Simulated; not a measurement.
What does the program print for the nuclei with this input?

The cell is a computed structure from the Materials Project (it need not be an observed phase), taken as it stands.

```yaml
crystal:
  lattice:
    - [8.40033816, 0.0, 0.0]
    - [0.0, 2.84436891, 0.0]
    - [0.0, 0.0, 4.86984012]
  atoms:
    - { symbol: Al, position: [0.64726489, 0.25, 0.38848771] }
    - { symbol: Al, position: [0.14726489, 0.25, 0.11151229] }
    - { symbol: Al, position: [0.35273511, 0.75, 0.61151229] }
    - { symbol: Al, position: [0.85273511, 0.75, 0.88848771] }
    - { symbol: H, position: [0.92402018, 0.75, 0.36632638] }
    - { symbol: H, position: [0.42402018, 0.75, 0.13367362] }
    - { symbol: H, position: [0.07597982, 0.25, 0.63367362] }
    - { symbol: H, position: [0.57597982, 0.25, 0.86632638] }
    - { symbol: O, position: [0.00112154, 0.75, 0.20948772] }
    - { symbol: O, position: [0.50112154, 0.75, 0.29051228] }
    - { symbol: O, position: [0.99887846, 0.25, 0.79051228] }
    - { symbol: O, position: [0.49887846, 0.25, 0.70948772] }
    - { symbol: O, position: [0.26025584, 0.75, 0.95718019] }
    - { symbol: O, position: [0.76025584, 0.75, 0.54281981] }
    - { symbol: O, position: [0.73974416, 0.25, 0.04281981] }
    - { symbol: O, position: [0.23974416, 0.25, 0.45718019] }
kpoints:
  mp_grid: { grid: [3, 7, 4] }
scf:
  occupations: { method: fermi_dirac, width: 0.02 }
hamiltonian:
  xc: pbe
  pseudopotentials: { kind: paw }
output:
  forces: true
  stress: true
  populations: true
  efg:
    quadrupole_moments_barn: { Al: 0.1466, H: 0.00285783, O: -0.02558 }
    contact_densities: true
```

```sh
dft run input.yaml --threads 1 --pin off --max-ram 2560MiB --backend cpu --events-out ev --progress --plain --runs-dir out
```

Of the output, the block on the nuclei alone is shown; the set-up, the SCF iterations, energies, forces and stress are cut. One atom of each set with nearly equal values is shown.

```
--- PAW observables at the nuclei: V_zz in 10²¹ V/m², potentials from the cell's mean, atoms counted from 1 ---
  atom   1  Al V_zz =    +0.651982   η = 0.3333   by run symmetry: allowed   C_q = +2.3111 MHz
            electrostatic potential = -1229.651267 V   contact ρ = 10078.391043 e/Å³
  atom   5  H  V_zz =    +2.712189   η = 0.0026   by run symmetry: allowed   C_q = +0.1874 MHz
            electrostatic potential = -40.574629 V   contact ρ = 2.736570 e/Å³
  atom   9  O  V_zz =    +8.355107   η = 0.0401   by run symmetry: allowed   C_q = -5.1678 MHz
            electrostatic potential = -622.848097 V   contact ρ = 2154.019893 e/Å³
  atom  13  O  V_zz =    -3.168502   η = 0.5539   by run symmetry: allowed   C_q = +1.9598 MHz
            electrostatic potential = -623.799374 V   contact ρ = 2154.410254 e/Å³
```

Hardware: 1 thread of Arm Neoverse V1 (aarch64; 8 cores open to the job, memory cap 2.5 GiB, no GPU), a shared host with a load of 0.2 a core. Wall time 11 s, CPU time 11 s, peak memory 0.43 GiB.

At this cell the PBE pressure is 8 GPa, so with PBE the cell would grow if it were relaxed. The entry's cell may itself be off. The largest force is 0.3 eV/Å, so the atoms aren't at the calculated equilibrium and relaxing them would move these values.
